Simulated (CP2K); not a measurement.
Runs of CP2K 2026.2 on Ir. Symmetry: Fm-3m, No. 225, cubic system. The conventional cell has a = 3.831 Å, b = 3.831 Å, c = 3.831 Å, α = 90.00°, β = 90.00°, γ = 90.00°. Around Ir (site symmetry m-3m) lie 12 Ir at 2.71 Å. 

```tsv
level	cutoff of the non-local correlation (Ry)	gap on the mesh (eV)	pressure (GPa)
LDA	-	none	-6.2
OLYP	-	none	0.1
vdW-DF-cx	300	none	(b)
r2SCAN	-	none	2.6
vdW-DF2	300	none	38.1
PBEsol	-	none	(a)
```

Alike in all rows: task band structure; potentials or basis POTENTIAL_UZH Ir GTH-PBE-q17; TZVP-MOLOPT-PBE-GTH basis; no spin polarisation; cell as given; k mesh 12 × 12 × 12; smearing fermi-dirac 0.05 eV.

Estimate the missing entries.

(a) -1.7; (b) 0.9.

Caveats: the potentials were made for another functional, which shifts forces and pressure; spin-orbit coupling is left out, which moves the levels of the heavy elements; the basis of atomic orbitals isn't converged, which shifts pressures, moduli and gaps; the pressure on the cell as given is tens of GPa (some runs).

A k mesh can miss the band edges, and the runs leave out spin-orbit coupling on Ir.

A gap of «none» marks a metal or a gap under the smearing width.

Runs at the PBE level aren't shown here.

Wall times: PBEsol band structure, 1.7 min; OLYP band structure, 1.7 min; LDA band structure, 1.7 min; vdW-DF-cx band structure, 1.8 min; vdW-DF2 band structure, 1.8 min; r2SCAN band structure, 3.6 min. They ran on one thread of Arm Neoverse V2. This isn't a like-for-like benchmark. The hosts were shared with other jobs.
